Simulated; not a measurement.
# ScB2 (P6/mmm): equation of state

Aim: energy against volume of ScB2 in PBE, for its equilibrium volume and stiffness.

Program: an electronic-structure code. These are calculated values, not measurements. Logs are shortened: lines on timing, memory, paths and dates and some standing lists are left out, and cuts for length are marked.

## Step 1: The crystal as given

It takes space group P6/mmm (No. 191, hexagonal). The conventional cell has a = 3.150 Å, b = 3.150 Å, c = 3.520 Å, α = 90.00°, β = 90.00°, γ = 120.00°. Sc (site symmetry 6/mmm) is surrounded by 12 B at 2.53 Å. Around B (site symmetry -6m2) lie 3 B at 1.82 Å.

## Step 2: Single point, PBE, 9.48 Å³/atom (volume scaled by 0.94)

Contents of input.yaml:

```yaml
crystal:
  lattice:
    - [3.0856962425, 0.0, 0.0]
    - [-1.5428481212, 2.6722913343, 0.0]
    - [0.0, 0.0, 3.4481431027]
  atoms:
    - { symbol: Sc, position: [0.0, 0.0, 0.0] }
    - { symbol: B, position: [0.6666666667, 0.3333333333, 0.5] }
    - { symbol: B, position: [0.3333333333, 0.6666666667, 0.5] }
hamiltonian:
  xc: pbe
  pseudopotentials: { kind: paw }
kpoints:
  mp_grid: { grid: [10, 10, 8] }
scf:
  occupations: { method: fermi_dirac, width: 0.05 }
output:
  forces: true
  stress: true
  eigenvalues: true
```

Potentials or basis: built-in PAW.

On the command line:

```bash
> dft run input.yaml --threads 2 --pin off --max-ram 5120MiB --backend cpu --events-out ev --progress --plain --runs-dir out
```

Standard output:

```text
Warning: RAYON_NUM_THREADS=2 ignored (pool sized by the plan → 2); use --threads N
Engine: dft, aarch64-unknown-linux-gnu
Pseudopotentials: kind: paw
Pseudopotential: Sc, paw, valence charge 11, recommended cutoff 420 eV (normal), Sc.paw
Pseudopotential: B, paw, valence charge 3, recommended cutoff 420 eV (normal), B.paw
Functional definition: PBE
  parameter kappa = 0.804
  parameter beta = 0.06672455060314922
  exchange = pbe_x(kappa = kappa, mu = beta*pi^2/3)
  correlation = pbe_c(beta = beta)
Crystal: 3 atoms, lattice volume = 28.433 Å³
Basis set: ecut = 420 eV, 563 PW (Γ), exchange–correlation on 48×48×48 points (8 copies of the dense FFT grid, shifted against one another)
Bands: 13, of which v1, the nominal top of the filled ones, is band 9 counted from 1 (8 counted from 0)
Symmetry: 24 space group operations
Space group: P6/mmm (ITA 191), of the structure as read, at distance tolerance 3.1e-5 Å
k-points: 70 of 800
Non-local potential: Sc, projectors of the file, l = 0: 3, l = 1: 2, l = 2: 3, l = 3: 1
Non-local potential: B, projectors of the file, l = 0: 2, l = 1: 2, l = 2: 1
PAW form: soft (Blöchl's): semilocal exchange-correlation on the pseudo side does not see the compensation charge
PAW one-centre angular grid: Sc, 590 points (default); XC on 64 Gauss nodes
PAW one-centre angular grid: B, 110 points (default); XC on 64 Gauss nodes
Initial density: superposition of atomic densities (neutral atoms: chi_scale 0, normalization atom), corrected by the library's trained network
Initial wavefunctions: pseudopotential atomic-orbital guess
Functional: x = pbe(κ = 0.804, μ = 0.2195149727645171), c = pbe(β = 0.06672455060314922)
SCF iter   1: F=—  HF=-2450.112542 eV  |F-HF|=—  |Δ(HF+E_count)|=         —  Δρ=2.06e-3  dr2=2.20e-3  ethr=1.77e-3  ⟨swp⟩=4.4  Hψ=4281  notcnv=0
preconditioner: auto → none  [metal: Δε(μ)=0.042 eV  Ē_g=8.676 eV  σ=0.050 eV  W_gap=0.21  n_scr=8 (ndim 8)  ℏωp=20.9 eV  f_vac=0.000  D(μ)=1.05/eV (n_scr^D=8)  sad-step TF]
SCF iter   2: F=—  HF=-2450.112083 eV  |F-HF|=—  |Δ(HF+E_count)|=   4.59e-4  Δρ=1.46e-3  dr2=1.26e-3  ethr=1.29e-5  ⟨swp⟩=1.1  Hψ=1479  notcnv=0
SCF iter   3: F=—  HF=-2450.111768 eV  |F-HF|=—  |Δ(HF+E_count)|=   3.15e-4  Δρ=2.59e-4  dr2=2.13e-5  ethr=7.40e-6  ⟨swp⟩=2.2  Hψ=1151  notcnv=0
SCF iter   4: F=—  HF=-2450.111741 eV  |F-HF|=—  |Δ(HF+E_count)|=   2.62e-5  Δρ=9.40e-5  dr2=1.75e-6  ethr=1.26e-7  ⟨swp⟩=2.0  Hψ=1501  notcnv=0
iter 5 did not close the SCF: its close was put off for the readings that it lacked (scf_convergence_deferred on its scf_iter line)
SCF iter   5: F=-2450.111741 eV  HF=-2450.111741 eV  |F-HF|=1.19e-8  |Δ(HF+E_count)|=   8.29e-7  Δρ=1.35e-5  dr2=2.51e-8  ethr=1.03e-8  ⟨swp⟩=2.1  Hψ=1492  notcnv=0
SCF iter   6: F=-2450.111741 eV  HF=-2450.111741 eV  |F-HF|=2.63e-10  |Δ(HF+E_count)|=   1.09e-9  Δρ=1.37e-6  dr2=4.08e-10  ethr=1.48e-10  ⟨swp⟩=1.5  Hψ=2785  notcnv=0
SCF 1 converged in 6 iterations: F = -2450.111741 eV  dr2 = 4.08e-10
SCF converged after 6 iterations
Free energy (F): -2450.111741 eV
Harris-Foulkes:  -2450.111741 eV  (|F-HF|=2.63e-10)
Internal energy: -2450.103647 eV  (E = F + TS)
E sigma→0 (E₀):  -2450.107694 eV
Entropy (-TS):   -0.008094 eV (-2.698 meV/atom)
Fermi energy:    12.869816 eV
--- Per-component energies (eV) ---
  E_band       = -76.896987
  E_kinetic    = 366.446630
  E_local      = -708.358298  (includes V_loc(G=0)·N_el)
  E_nonlocal   = 104.479898
  E_hartree    = 246.258146
  E_xc         = -172.322912
  E_vxc        = -210.498677  (∫ρ·V_xc dr)
  E_paw        = -1112.828782  (= ΣΔE_a)
  E_vpaw       = -121.483394  (= ΣTr[D̂ρ^β])
  E_aug_tail   = 0.000002  (compensation charges beyond the density's cutoff)
  E_ewald      = -1173.778330
  E_smearing   = -0.008094  (= −TS)
  E_closure    = -0.000000  (closes the sum)
  Σ components = -2450.111741   (vs F -2450.111741, Δ=0.00e0)
--- Forces (eV/Å), atoms counted from 1 ---
  atom   1  Sc    -0.00000000     0.00000000     0.00000000
  atom   2  B     -0.00000000     0.00000000     0.00000000
  atom   3  B      0.00000000    -0.00000000     0.00000000
  max |Σ_I F_I| component: 3.70e-17 eV/Å
--- Stress (GPa, compression-positive) ---
       12.616654      -0.000000       0.000000
       -0.000000      12.616654       0.000000
        0.000000       0.000000      11.930029
  P = ⅓ Tr σ = 12.3878 GPa (123.878 kbar)
--- Band table (eV; the first three rows and the last of 70) ---
  k-point 0: bands = ["-35.1596", "-13.9059", "-13.5450", "-13.5450", "1.0178", "11.3258", "11.9416", "11.9416", "12.4299", "17.2290", "17.2290", "18.0405", "18.0405"]
  k-point 1: bands = ["-35.1574", "-13.9416", "-13.5427", "-13.5427", "1.2069", "10.1924", "12.0775", "12.0775", "13.4786", "16.6296", "16.6296", "17.7077", "17.7077"]
  k-point 2: bands = ["-35.1522", "-14.0264", "-13.5369", "-13.5369", "1.7183", "8.7002", "12.4665", "12.4665", "14.7708", "15.7625", "15.7625", "16.8815", "16.8815"]
  k-point 69: bands = ["-35.0479", "-13.9902", "-13.9616", "-13.8752", "5.1440", "6.1629", "8.6696", "11.1372", "11.4637", "17.6816", "19.0332", "19.1428", "19.2704"]
```

Run time: 0.95 s. Hardware: 2 threads of Arm Neoverse V1, shared host; peak memory 0.31 GiB.

Results:

* Free energy: -2450.1117 eV
* Pressure: 12.4 GPa
* Band gap on the k mesh: none (metal or under the smearing width)

## Step 3: Single point, PBE, 9.68 Å³/atom (volume scaled by 0.96)

input.yaml, as its differences from that of step 2:

```diff
@@ -2,5 +2,5 @@
   lattice:
-    - [3.0856962425, 0.0, 0.0]
-    - [-1.5428481212, 2.6722913343, 0.0]
-    - [0.0, 0.0, 3.4481431027]
+    - [3.1074272137, 0.0, 0.0]
+    - [-1.5537136068, 2.6911109074, 0.0]
+    - [0.0, 0.0, 3.4724266007]
   atoms:
@@ -20 +20,5 @@
   eigenvalues: true
+  write_density: true
+  write_potential: true
+  elf: true
+  volumetric_format: npy
```

Potentials or basis: built-in PAW.

On the command line:

```bash
> dft run input.yaml --threads 2 --pin off --max-ram 5120MiB --backend cpu --events-out ev --progress --plain --runs-dir out
```

Wall time 1.2 s (2 threads of Arm Neoverse V1, shared host); peak memory 0.31 GiB.

The run converged. Its results:

* Free energy: -2450.1492 eV
* Pressure: 7.6 GPa
* Band gap on the k mesh: none (metal or under the smearing width)

## Step 4: Single point, PBE, 9.88 Å³/atom (volume scaled by 0.98)

input.yaml, as its differences from that of step 3:

```diff
@@ -2,5 +2,5 @@
   lattice:
-    - [3.1074272137, 0.0, 0.0]
-    - [-1.5537136068, 2.6911109074, 0.0]
-    - [0.0, 0.0, 3.4724266007]
+    - [3.1288584234, 0.0, 0.0]
+    - [-1.5644292117, 2.7096708795, 0.0]
+    - [0.0, 0.0, 3.4963751271]
   atoms:
```

On the command line:

```bash
> dft run input.yaml --threads 2 --pin off --max-ram 5120MiB --backend cpu --events-out ev --progress --plain --runs-dir out
```

Wall time 1.2 s (2 threads of Arm Neoverse V1, shared host); peak memory 0.32 GiB.

The run converged. Its results:

| Property | Result |
| --- | --- |
| Free energy | -2450.1693 eV |
| Pressure | 3.2 GPa |
| Band gap on the k mesh | none (metal or under the smearing width) |

## Step 5: Single point, PBE, 10.08 Å³/atom

input.yaml, as its differences from that of step 4:

```diff
@@ -2,5 +2,5 @@
   lattice:
-    - [3.1288584234, 0.0, 0.0]
-    - [-1.5644292117, 2.7096708795, 0.0]
-    - [0.0, 0.0, 3.4963751271]
+    - [3.15, 0.0, 0.0]
+    - [-1.575, 2.7279800219, 0.0]
+    - [0.0, 0.0, 3.52]
   atoms:
@@ -20,5 +20 @@
   eigenvalues: true
-  write_density: true
-  write_potential: true
-  elf: true
-  volumetric_format: npy
```

On the command line:

```bash
> dft run input.yaml --threads 2 --pin off --max-ram 5120MiB --backend cpu --events-out ev --progress --plain --runs-dir out
```

Wall time 0.95 s (2 threads of Arm Neoverse V1, shared host); peak memory 0.31 GiB.

The run converged. Its results:

```yaml
Free_energy: -2450.1737 eV
Pressure: -0.8 GPa
Band_gap_on_the_k_mesh: none (metal or under the smearing width)
```

## Step 6: Single point, PBE, 10.28 Å³/atom (volume scaled by 1.02)

input.yaml, as its differences from that of step 5:

```diff
@@ -2,5 +2,5 @@
   lattice:
-    - [3.15, 0.0, 0.0]
-    - [-1.575, 2.7279800219, 0.0]
-    - [0.0, 0.0, 3.52]
+    - [3.1708615351, 0.0, 0.0]
+    - [-1.5854307676, 2.7460466413, 0.0]
+    - [0.0, 0.0, 3.5433119377]
   atoms:
@@ -20 +20,5 @@
   eigenvalues: true
+  write_density: true
+  write_potential: true
+  elf: true
+  volumetric_format: npy
```

Potentials or basis: built-in PAW.

On the command line:

```bash
> dft run input.yaml --threads 2 --pin off --max-ram 5120MiB --backend cpu --events-out ev --progress --plain --runs-dir out
```

Run time: 1.2 s. Hardware: 2 threads of Arm Neoverse V1, shared host; peak memory 0.32 GiB.

It converged, with:

- Free energy: -2450.1637 eV
- Pressure: -4.4 GPa
- Band gap on the k mesh: none (metal or under the smearing width)

## Step 7: Single point, PBE, 10.49 Å³/atom (volume scaled by 1.04)

input.yaml, as its differences from that of step 6:

```diff
@@ -2,5 +2,5 @@
   lattice:
-    - [3.1708615351, 0.0, 0.0]
-    - [-1.5854307676, 2.7460466413, 0.0]
-    - [0.0, 0.0, 3.5433119377]
+    - [3.191452122, 0.0, 0.0]
+    - [-1.595726061, 2.7638786126, 0.0]
+    - [0.0, 0.0, 3.5663211014]
   atoms:
```

On the command line:

```bash
> dft run input.yaml --threads 2 --pin off --max-ram 5120MiB --backend cpu --events-out ev --progress --plain --runs-dir out
```

Wall time 1.2 s (2 threads of Arm Neoverse V1, shared host); peak memory 0.32 GiB.

The run converged. Its results:

```yaml
Free_energy: -2450.1408 eV
Pressure: -7.7 GPa
Band_gap_on_the_k_mesh: none (metal or under the smearing width)
```

## Step 8: Single point, PBE, 10.69 Å³/atom (volume scaled by 1.06)

input.yaml, as its differences from that of step 7:

```diff
@@ -2,5 +2,5 @@
   lattice:
-    - [3.191452122, 0.0, 0.0]
-    - [-1.595726061, 2.7638786126, 0.0]
-    - [0.0, 0.0, 3.5663211014]
+    - [3.2117803906, 0.0, 0.0]
+    - [-1.6058901953, 2.7814834096, 0.0]
+    - [0.0, 0.0, 3.5890371349]
   atoms:
```

On the command line:

```bash
> dft run input.yaml --threads 2 --pin off --max-ram 5120MiB --backend cpu --events-out ev --progress --plain --runs-dir out
```

Wall time 1.2 s (2 threads of Arm Neoverse V1, shared host); peak memory 0.32 GiB.

It converged, with:

| Property | Result |
| --- | --- |
| Free energy | -2450.1059 eV |
| Pressure | -10.7 GPa |
| Band gap on the k mesh | none (metal or under the smearing width) |

## Step 9: Equation of state, PBE

Potentials or basis: built-in PAW.

No new run: the results of the series are fitted here.

Results:

```yaml
Equilibrium_volume: 10.04 Å³/atom
Bulk_modulus_at_fixed_shape_and_positions: 193 GPa
Pressure_derivative_of_the_bulk_modulus: 3.8
```

Energy against volume, from the lowest point:
```tsv
volume (Å³/atom)	energy (meV/atom)
9.478	20.66
9.679	8.17
9.881	1.46
10.083	0.00
10.284	3.33
10.486	10.98
10.688	22.59
```

Caveat: the cell was scaled at fixed shape and fractional positions, which overstates the stiffness of a crystal with free parameters, most of all of layers and chains.
